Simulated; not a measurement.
# Pb: equation of state with revPBE

Crystal: Pb.

```
Pb
1.0
     0.00000    2.47502    2.47502
     2.47502    0.00000    2.47502
     2.47502    2.47502    0.00000
Pb
1
Cartesian
  0.0000 0.0000 0.0000
```

```json
{
  "Program": "unnamed code",
  "Task": "equation of state",
  "Functional": "revPBE",
  "Potentials or basis": "built-in PAW",
  "Cutoff": "420 eV",
  "Density cutoff": "1680 eV",
  "k mesh": "9 × 9 × 9",
  "Occupations": "fermi-dirac, width 0.05 eV",
  "Spin": "no spin polarisation"
}
```

The equilibrium volume is 32.78 Å³/atom (rough: see the caveat). The bulk modulus is 36 GPa (rough).

Energy against volume, from the lowest point:
| volume (Å³/atom) | energy (meV/atom) |
| --- | --- |
| 28.503 | 82.10 |
| 29.110 | 57.39 |
| 29.716 | 37.76 |
| 30.323 | 22.70 |
| 30.929 | 11.70 |
| 31.535 | 4.26 |
| 32.142 | 0.00 |

All runs of the series together: 3.5 s on 2 threads of Arm Neoverse V2 (shared host).

Caveat: the potentials were made for another functional, which shifts forces and pressure; the minimum lies near or beyond the end of the volumes run. The run has no spin-orbit coupling, so splittings on Pb are missing.
